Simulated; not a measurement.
# CaZn: a line through an energy map

One line of a two-coordinate grid on CaZn (Fm-3m, No. 225; 2 atoms in the cell): volume per atom is varied, at c/a of the conventional cell = 0.834.

Program: an electronic-structure code. Level of theory: DFT PBE, scalar-relativistic, plane waves, PAW. These are calculated values, not measurements.

16 further runs of the same task are left out: 16 set aside as unsound or not needed.

## Step 1: The starting structure

It takes space group Fm-3m (No. 225, cubic). The conventional cell has a = 6.160 Å, b = 6.160 Å, c = 6.160 Å, α = 90.00°, β = 90.00°, γ = 90.00°. Ca (site symmetry m-3m) is surrounded by 6 Zn at 3.08 Å. Around Zn (site symmetry m-3m) lie 6 Ca at 3.08 Å.

Structure file:

```
CELL_PARAMETERS angstrom
0.00000 3.08018 3.08018
3.08018 0.00000 3.08018
3.08018 3.08018 0.00000
ATOMIC_POSITIONS crystal
Ca 0.00000 0.00000 0.00000
Zn 0.50000 0.50000 0.50000
```

It goes back to an entry of the Materials Project, which need not be the stable form.

It is the result of an earlier relaxation at this level (volume 29.22 Å³/atom; gap on the mesh: none (metal)).

## Step 2: The scan

The energy is mapped over volume and the cell's shape.

The axes are (1) volume per atom: 7 values from 25.72 to 32.73 Å³; (2) c/a of the conventional cell: 7 values from 0.834 to 1.200.

Nothing else is relaxed (symmetry fixes all fractional coordinates). Energies count from the relaxed crystal. Points are written as (first, second).

## Step 3: Point (25.72 Å³, 0.834)

Input file input.yaml:

```yaml
crystal:
  lattice:
    - [0.0, 3.1363236021, 2.6144393547]
    - [3.1363236021, 0.0, 2.6144393547]
    - [3.1363236021, 3.1363236021, 0.0]
  atoms:
    - { symbol: Ca, position: [0.0, 0.0, 0.0] }
    - { symbol: Zn, position: [0.5, 0.5, 0.5] }
basis:
  ecutwfc: 520.0
kpoints:
  mp_grid: { grid: [14, 14, 14] }
hamiltonian:
  xc: pbe
scf:
  occupations: { method: gaussian, width: 0.15 }
output:
  forces: true
  stress: true
  eigenvalues: true
```

The run is started by

```
> dft run input.yaml --threads 1 --pin off --max-ram 2048MiB --backend cpu --events-out ev --progress --plain --runs-dir out
```

The log of the run, shortened:

```text
Warning: RAYON_NUM_THREADS=1 ignored (pool sized by the plan → 1); use --threads N
[...]
Pseudopotentials: kind: paw
Pseudopotential: Ca, paw, valence charge 10, recommended cutoff 420 eV (normal), Ca.paw
Pseudopotential: Zn, paw, valence charge 12, recommended cutoff 420 eV (normal), Zn.paw
Functional definition: PBE
[...]
Crystal: 2 atoms, lattice volume = 51.434 Å³
Basis set: ecut = 520 eV, 1413 PW (Γ), exchange–correlation on 64×64×72 points (8 copies of the dense FFT grid, shifted against one another)
Bands: 15, of which v1, the nominal top of the filled ones, is band 11 counted from 1 (10 counted from 0)
Symmetry: 16 space group operations
Space group: I4/mmm (ITA 139), of the structure as read, at distance tolerance 3.7e-5 Å
k-points: 244 of 2744
[...]
SCF iter   1: F=—  HF=-5135.499025 eV  |F-HF|=—  |Δ(HF+E_count)|=         —  Δρ=1.64e-3  dr2=2.21e-3  ethr=1.77e-3  ⟨swp⟩=6.3  Hψ=22613  notcnv=0
[...]
SCF iter   7: F=-5135.499104 eV  HF=-5135.499104 eV  |F-HF|=2.53e-9  |Δ(HF+E_count)|=   3.94e-8  Δρ=5.02e-6  dr2=1.44e-8  ethr=4.55e-10  ⟨swp⟩=5.0  Hψ=14852  notcnv=0
[...]
SCF converged after 7 iterations
Free energy (F): -5135.499104 eV
[...]
E sigma→0 (E₀):  -5135.491891 eV
Entropy (-TS):   -0.014425 eV (-7.213 meV/atom)
Fermi energy:    7.134970 eV
[...]
--- Forces (eV/Å), atoms counted from 1 ---
  atom   1  Ca    -0.00000000     0.00000000     0.00000000
  atom   2  Zn     0.00000000    -0.00000000    -0.00000000
[...]
--- Stress (GPa, compression-positive) ---
       -0.981938       0.000000       0.000000
        0.000000      -0.981938       0.000000
        0.000000       0.000000      21.600754
  P = ⅓ Tr σ = 6.5456 GPa (65.456 kbar)
--- Band table (eV; the first three rows and the last of 244) ---
  k-point 0: bands = ["-34.0550", "-15.1817", "-15.0145", "-15.0145", "-0.5605", "-0.4384", "-0.4384", "-0.2822", "-0.1987", "0.7801", "9.5870", "9.5870", "10.2176", "10.4401", "10.5081"]
[...]
```

Wall time 11 s (1 thread of Arm Neoverse V2, shared host); peak memory 0.49 GiB.

On the map this point reads 259 meV/atom.

## Step 4: Point (26.89 Å³, 0.834)

input.yaml: that of step 3 with these lines changed.

```diff
@@ -2,5 +2,5 @@
   lattice:
-    - [0.0, 3.1363236021, 2.6144393547]
-    - [3.1363236021, 0.0, 2.6144393547]
-    - [3.1363236021, 3.1363236021, 0.0]
+    - [0.0, 3.1831036331, 2.6534351886]
+    - [3.1831036331, 0.0, 2.6534351886]
+    - [3.1831036331, 3.1831036331, 0.0]
   atoms:
```

The run is started by

```
> dft run input.yaml --threads 1 --pin off --max-ram 2048MiB --backend cpu --events-out ev --progress --plain --runs-dir out
```

The log of the run, shortened:

```text
Warning: RAYON_NUM_THREADS=1 ignored (pool sized by the plan → 1); use --threads N
[...]
[... 4 set-up lines as earlier in the session ...]
[...]
Crystal: 2 atoms, lattice volume = 53.770 Å³
Basis set: ecut = 520 eV, 1429 PW (Γ), exchange–correlation on 64×64×72 points (8 copies of the dense FFT grid, shifted against one another)
Bands: 15, of which v1, the nominal top of the filled ones, is band 11 counted from 1 (10 counted from 0)
[... 1 set-up line as earlier in the session ...]
Space group: I4/mmm (ITA 139), of the structure as read, at distance tolerance 3.8e-5 Å
k-points: 244 of 2744
[...]
SCF iter   1: F=—  HF=-5135.580280 eV  |F-HF|=—  |Δ(HF+E_count)|=         —  Δρ=1.55e-3  dr2=2.09e-3  ethr=1.77e-3  ⟨swp⟩=6.2  Hψ=22348  notcnv=0
[...]
SCF iter   7: F=-5135.580353 eV  HF=-5135.580353 eV  |F-HF|=4.07e-9  |Δ(HF+E_count)|=   1.18e-8  Δρ=6.79e-6  dr2=1.75e-8  ethr=4.55e-10  ⟨swp⟩=4.6  Hψ=13480  notcnv=0
[...]
SCF converged after 7 iterations
Free energy (F): -5135.580353 eV
[...]
E sigma→0 (E₀):  -5135.572972 eV
Entropy (-TS):   -0.014762 eV (-7.381 meV/atom)
Fermi energy:    6.727067 eV
[...]
--- Forces (eV/Å), atoms counted from 1 ---
  atom   1  Ca     0.00000000     0.00000000     0.00000000
  atom   2  Zn     0.00000000     0.00000000     0.00000000
[...]
--- Stress (GPa, compression-positive) ---
       -2.097255       0.000000       0.000000
        0.000000      -2.097255       0.000000
        0.000000       0.000000      18.176677
  P = ⅓ Tr σ = 4.6607 GPa (46.607 kbar)
--- Band table (eV; the first three rows and the last of 244) ---
  k-point 0: bands = ["-34.5824", "-15.6854", "-15.5447", "-15.5447", "-0.8902", "-0.7735", "-0.7735", "-0.6309", "-0.5550", "0.4996", "9.1306", "9.1306", "9.7263", "9.9496", "9.9788"]
[...]
```

Wall time 12 s (1 thread of Arm Neoverse V2, shared host); peak memory 0.49 GiB.

Energy on the map's scale: 219 meV/atom.

## Step 5: The run at (29.22 Å³, 0.834)

input.yaml: that of step 4 with these lines changed.

```diff
@@ -2,5 +2,5 @@
   lattice:
-    - [0.0, 3.1831036331, 2.6534351886]
-    - [3.1831036331, 0.0, 2.6534351886]
-    - [3.1831036331, 3.1831036331, 0.0]
+    - [0.0, 3.2728335836, 2.7282340753]
+    - [3.2728335836, 0.0, 2.7282340753]
+    - [3.2728335836, 3.2728335836, 0.0]
   atoms:
```

The run is started by

```
> dft run input.yaml --threads 1 --pin off --max-ram 2048MiB --backend cpu --events-out ev --progress --plain --runs-dir out
```

The log of the run, shortened:

```text
Warning: RAYON_NUM_THREADS=1 ignored (pool sized by the plan → 1); use --threads N
[...]
[... 4 set-up lines as earlier in the session ...]
[...]
Crystal: 2 atoms, lattice volume = 58.447 Å³
Basis set: ecut = 520 eV, 1579 PW (Γ), exchange–correlation on 64×64×72 points (8 copies of the dense FFT grid, shifted against one another)
Bands: 15, of which v1, the nominal top of the filled ones, is band 11 counted from 1 (10 counted from 0)
[... 1 set-up line as earlier in the session ...]
Space group: I4/mmm (ITA 139), of the structure as read, at distance tolerance 3.9e-5 Å
k-points: 244 of 2744
[...]
SCF iter   1: F=—  HF=-5135.672323 eV  |F-HF|=—  |Δ(HF+E_count)|=         —  Δρ=1.49e-3  dr2=2.05e-3  ethr=1.77e-3  ⟨swp⟩=6.3  Hψ=22212  notcnv=0
[...]
SCF iter   7: F=-5135.672322 eV  HF=-5135.672322 eV  |F-HF|=3.04e-9  |Δ(HF+E_count)|=   5.78e-8  Δρ=8.18e-6  dr2=2.60e-8  ethr=4.55e-10  ⟨swp⟩=4.9  Hψ=13940  notcnv=0
[...]
SCF converged after 7 iterations
Free energy (F): -5135.672322 eV
[...]
E sigma→0 (E₀):  -5135.664643 eV
Entropy (-TS):   -0.015359 eV (-7.679 meV/atom)
Fermi energy:    6.007195 eV
[...]
--- Forces (eV/Å), atoms counted from 1 ---
  atom   1  Ca    -0.00000000     0.00000000    -0.00000000
  atom   2  Zn     0.00000000     0.00000000     0.00000000
[...]
--- Stress (GPa, compression-positive) ---
       -3.617475       0.000000       0.000000
        0.000000      -3.617475       0.000000
        0.000000       0.000000      12.697974
  P = ⅓ Tr σ = 1.8210 GPa (18.210 kbar)
--- Band table (eV; the first three rows and the last of 244) ---
  k-point 0: bands = ["-35.5324", "-16.5945", "-16.4980", "-16.4980", "-1.4778", "-1.3721", "-1.3721", "-1.2532", "-1.1898", "0.0151", "8.3155", "8.3155", "8.8485", "9.0353", "9.0704"]
[...]
```

Run time: 13 s. Hardware: 1 thread of Arm Neoverse V2, shared host; peak memory 0.51 GiB.

Energy on the map's scale: 173 meV/atom.

## Step 6: The run at (30.39 Å³, 0.834)

input.yaml: that of step 5 with these lines changed.

```diff
@@ -2,5 +2,5 @@
   lattice:
-    - [0.0, 3.2728335836, 2.7282340753]
-    - [3.2728335836, 0.0, 2.7282340753]
-    - [3.2728335836, 3.2728335836, 0.0]
+    - [0.0, 3.3158931293, 2.7641285126]
+    - [3.3158931293, 0.0, 2.7641285126]
+    - [3.3158931293, 3.3158931293, 0.0]
   atoms:
```

The run is started by

```
> dft run input.yaml --threads 1 --pin off --max-ram 2048MiB --backend cpu --events-out ev --progress --plain --runs-dir out
```

The log of the run, shortened:

```text
Warning: RAYON_NUM_THREADS=1 ignored (pool sized by the plan → 1); use --threads N
[...]
[... 4 set-up lines as earlier in the session ...]
[...]
Crystal: 2 atoms, lattice volume = 60.784 Å³
Basis set: ecut = 520 eV, 1643 PW (Γ), exchange–correlation on 72×72×72 points (8 copies of the dense FFT grid, shifted against one another)
Bands: 15, of which v1, the nominal top of the filled ones, is band 11 counted from 1 (10 counted from 0)
[... 2 set-up lines as earlier in the session ...]
k-points: 244 of 2744
[...]
SCF iter   1: F=—  HF=-5135.690898 eV  |F-HF|=—  |Δ(HF+E_count)|=         —  Δρ=1.49e-3  dr2=2.07e-3  ethr=1.77e-3  ⟨swp⟩=6.3  Hψ=22051  notcnv=0
[...]
SCF iter   7: F=-5135.690890 eV  HF=-5135.690890 eV  |F-HF|=4.82e-9  |Δ(HF+E_count)|=   7.02e-8  Δρ=7.07e-6  dr2=2.21e-8  ethr=4.55e-10  ⟨swp⟩=4.4  Hψ=13652  notcnv=0
[...]
SCF converged after 7 iterations
Free energy (F): -5135.690890 eV
[...]
E sigma→0 (E₀):  -5135.683073 eV
Entropy (-TS):   -0.015634 eV (-7.817 meV/atom)
Fermi energy:    5.688325 eV
[...]
--- Forces (eV/Å), atoms counted from 1 ---
  atom   1  Ca    -0.00000000     0.00000000     0.00000000
  atom   2  Zn     0.00000000    -0.00000000    -0.00000000
[...]
--- Stress (GPa, compression-positive) ---
       -4.117248      -0.000000       0.000000
       -0.000000      -4.117248       0.000000
        0.000000       0.000000      10.507642
  P = ⅓ Tr σ = 0.7577 GPa (7.577 kbar)
--- Band table (eV; the first three rows and the last of 244) ---
  k-point 0: bands = ["-35.9615", "-17.0058", "-16.9278", "-16.9278", "-1.7406", "-1.6403", "-1.6403", "-1.5317", "-1.4735", "-0.1951", "7.9503", "7.9503", "8.4549", "8.6133", "8.6751"]
[...]
```

Wall time 15 s (1 thread of Arm Neoverse V2, shared host); peak memory 0.53 GiB.

On the map this point reads 163 meV/atom.

## Step 7: Grid point (31.56 Å³, 0.834)

input.yaml: that of step 6 with these lines changed.

```diff
@@ -2,5 +2,5 @@
   lattice:
-    - [0.0, 3.3158931293, 2.7641285126]
-    - [3.3158931293, 0.0, 2.7641285126]
-    - [3.3158931293, 3.3158931293, 0.0]
+    - [0.0, 3.3578736444, 2.79912347]
+    - [3.3578736444, 0.0, 2.79912347]
+    - [3.3578736444, 3.3578736444, 0.0]
   atoms:
```

The run is started by

```
> dft run input.yaml --threads 1 --pin off --max-ram 2048MiB --backend cpu --events-out ev --progress --plain --runs-dir out
```

The log of the run, shortened:

```text
Warning: RAYON_NUM_THREADS=1 ignored (pool sized by the plan → 1); use --threads N
[...]
[... 4 set-up lines as earlier in the session ...]
[...]
Crystal: 2 atoms, lattice volume = 63.122 Å³
Basis set: ecut = 520 eV, 1691 PW (Γ), exchange–correlation on 72×72×72 points (8 copies of the dense FFT grid, shifted against one another)
Bands: 15, of which v1, the nominal top of the filled ones, is band 11 counted from 1 (10 counted from 0)
[... 1 set-up line as earlier in the session ...]
Space group: I4/mmm (ITA 139), of the structure as read, at distance tolerance 4.0e-5 Å
k-points: 244 of 2744
[...]
SCF iter   1: F=—  HF=-5135.695284 eV  |F-HF|=—  |Δ(HF+E_count)|=         —  Δρ=1.48e-3  dr2=2.01e-3  ethr=1.77e-3  ⟨swp⟩=6.2  Hψ=21880  notcnv=0
[...]
SCF iter   7: F=-5135.695314 eV  HF=-5135.695314 eV  |F-HF|=6.25e-9  |Δ(HF+E_count)|=   1.06e-7  Δρ=5.26e-6  dr2=1.64e-8  ethr=4.55e-10  ⟨swp⟩=4.6  Hψ=14520  notcnv=0
[...]
SCF converged after 7 iterations
Free energy (F): -5135.695314 eV
[...]
E sigma→0 (E₀):  -5135.687370 eV
Entropy (-TS):   -0.015888 eV (-7.944 meV/atom)
Fermi energy:    5.392589 eV
[...]
--- Forces (eV/Å), atoms counted from 1 ---
  atom   1  Ca    -0.00000000     0.00000000     0.00000000
  atom   2  Zn     0.00000000     0.00000000     0.00000000
[...]
--- Stress (GPa, compression-positive) ---
       -4.490689       0.000000       0.000000
        0.000000      -4.490689      -0.000000
        0.000000       0.000000       8.609381
  P = ⅓ Tr σ = -0.1240 GPa (-1.240 kbar)
--- Band table (eV; the first three rows and the last of 244) ---
  k-point 0: bands = ["-36.3640", "-17.3923", "-17.3307", "-17.3307", "-1.9858", "-1.8908", "-1.8908", "-1.7917", "-1.7381", "-0.3875", "7.6091", "7.6091", "8.0872", "8.2195", "8.3051"]
[...]
```

Wall time 14 s (1 thread of Arm Neoverse V2, shared host); peak memory 0.54 GiB.

On the map this point reads 161 meV/atom.

## Step 8: What came out

| volume per atom (Å³) | step | energy (meV/atom) | slope (meV/atom per Å³) | pressure (GPa) |
| --- | --- | --- | --- | --- |
| 25.72 | 3 | 259 | −40.9 | 6.5 |
| 26.89 | 4 | 219 | −29.1 | 4.7 |
| 28.05 | – | 191 | −19.4 | 3.1 |
| 29.22 | 5 | 173 | −11.4 | 1.8 |
| 30.39 | 6 | 163 | −4.7 | 0.8 |
| 31.56 | 7 | 161 | 0.8 | −0.1 |
| 32.73 | – | 165 | 5.3 | −0.9 |

Energies count from the relaxed crystal. Rows without a step come from runs not printed here or follow by symmetry. Slopes come from the forces (and the stress, where the cell changes), not from differences of energies.

In words: The lowest point of the line is at 31.56 Å³, 161 meV/atom from the zero. A fit to energies and slopes at the lowest point and its two neighbours puts the minimum at 31.380 Å³, with a curvature of about 4.4 meV/atom per (Å³)². V·d²E/dV² there is about 22 GPa, a bulk modulus under this line's constraint. The highest point computed, at 25.72 Å³, lies 98 meV/atom above the lowest. This is one cut through a surface in two coordinates; the map's lowest point lies off it.
